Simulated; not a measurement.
Runs of the program on MgB2. The structure is hexagonal, space group P6/mmm (No. 191). Conventional cell: a = 3.085 Å, b = 3.085 Å, c = 3.523 Å, α = 90.00°, β = 90.00°, γ = 120.00°. Mg (site symmetry 6/mmm) is surrounded by 12 B at 2.51 Å. B (site symmetry -6m2) has 3 B at 1.78 Å as nearest neighbours.

```tsv
task	level	cutoff (eV)	pressure (GPa)	V0 of scaled cells (Å³/atom)	B0 (GPa)
equation of state	r2SCAN	-	-	9.54	157
band structure	r2SCAN	269	(c)	-	-
band structure	LDA	272	-7.5	-	-
band structure	PBE	269	(b)	-	-
equation of state	LDA	-	-	9.21	(a)
band structure	PBEsol	269	-3.1	-	-
```

Alike in all rows: potentials or basis all-electron LAPW, scalar-relativistic; no spin polarisation; cell as given; k mesh 10 × 10 × 8; smearing fermi-dirac 0.05 eV; basis error allowed 0.002 eV/atom.

Estimate the missing entries.

(a) 164; (b) -0.9; (c) -2.1.

Caveats: the cell was scaled at fixed shape and fractional positions, which overstates the stiffness of a crystal with free parameters, most of all of layers and chains (some runs).

Timing: 6 timed runs behind this (inputs of 3 atoms) took 9.2 to 52 s of wall time each (median 9.9 s), on 2 threads of AMD EPYC 7R43 (Zen 3) or Intel Xeon Platinum 8259CL (Skylake/Cascade Lake). The hosts were shared, so the times are rough. The program was a development build.
